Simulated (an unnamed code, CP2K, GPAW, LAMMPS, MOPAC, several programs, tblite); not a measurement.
**ZnCdTe2: cheap methods against density-functional theory**

Aim: run ZnCdTe2 through methods of unlike cost and see what each gets, and at what price.

Computed with LAMMPS, MOPAC, tblite, CP2K, GPAW, the unnamed code (versions at each run) (no spin polarisation, static lattice; gaps from single points on the cell relaxed beforehand with r²SCAN, unless a step's input says otherwise).

### 1 The starting structure

Symmetry: R3m, No. 160, trigonal system. Conventional cell: a = 4.471 Å, b = 4.471 Å, c = 22.070 Å, α = 90.00°, β = 90.00°, γ = 120.00°. Zn (site symmetry 3m) is surrounded by 4 Te at 2.64 to 2.70 Å. Around Cd (site symmetry 3m) lie 4 Te at 2.80 to 2.83 Å. Te (site symmetry 3m) has 3 Zn at 2.70 Å and 1 Cd at 2.83 Å as nearest neighbours. Te (site symmetry 3m) has 1 Zn at 2.64 Å and 3 Cd at 2.80 Å as nearest neighbours.

Structure file:

```cif
data_structure
_symmetry_space_group_name_H-M 'P 1'
_symmetry_Int_Tables_number 1
_cell_length_a 7.7965
_cell_length_b 7.7965
_cell_length_c 7.7965
_cell_angle_alpha 33.327
_cell_angle_beta 33.327
_cell_angle_gamma 33.327
_cell_volume 127.37
loop_
_atom_site_label
_atom_site_type_symbol
_atom_site_fract_x
_atom_site_fract_y
_atom_site_fract_z
_atom_site_occupancy
Zn1 Zn 0.50048 0.50048 0.50048 1
Cd1 Cd 0.99844 0.99844 0.99844 1
Te1 Te 0.87043 0.87043 0.87043 1
Te2 Te 0.38065 0.38065 0.38065 1
```

The structure type (database structure) is imposed and need not be the compound's stable one.

**Question.** The methods are CdTeZnSeHgS0.sw, PM6, PM7, GFN1-xTB (tblite), GFN2-xTB (tblite), PBE/DZVP, PBE/single-zeta, PBE/SZV, coarse PBE, GLLB-SC, PBE, r2SCAN. What gap does r2SCAN give on this cell, and which other methods (full PBE left aside) come nearest to r2SCAN and farthest in gap, volume and bulk modulus?

```
                                               quantity                                                 value
                                                 r2SCAN                 gap 1.22 eV, 31.84 Å³/atom, B₀ 45 GPa
         gap: nearest and farthest of the other methods                    PBE/SZV (+0.03 eV), PM7 (+5.47 eV)
      volume: nearest and farthest of the other methods  CdTeZnSeHgS0.sw (-2.6 %), GFN2-xTB (tblite) (+7.5 %)
bulk modulus: nearest and farthest of the other methods             PBE/SZV (-4 %), GFN2-xTB (tblite) (-14 %)
```

Among the 8 methods compared for the gap (full PBE left aside), PBE/SZV is nearest to r2SCAN and PM7 farthest. Among the 5 methods compared for the volume (full PBE left aside), CdTeZnSeHgS0.sw is nearest to r2SCAN and GFN2-xTB (tblite) farthest. For the bulk modulus, of the 5 methods compared (full PBE left aside), PBE/SZV comes nearest to r2SCAN and GFN2-xTB (tblite) is farthest. Classical potentials are fitted to lattice constants of common crystals, so a close volume there is built in, not predicted. A minimal basis or a coarse cutoff and mesh shifts results by its own error, so closeness to r2SCAN can be chance. Cluster runs see only the k-points that fold onto the zone centre, so their gaps can miss the band edges. GLLB-SC is compared with its derivative discontinuity added. PM6 ended in an unphysical state and is left out of the comparison. No volume is given for PM7, PBE/single-zeta, coarse PBE, which can hide a larger miss. CPU times on this cell: r2SCAN (40 s). r2SCAN is a yardstick, not the truth: it usually gives gaps below the measured ones. Spin-orbit coupling is left out throughout.

Hardware for the timed runs behind this: 1 to 2 threads of Arm Neoverse V1. The hosts were shared with other jobs. The unnamed code was a development build.
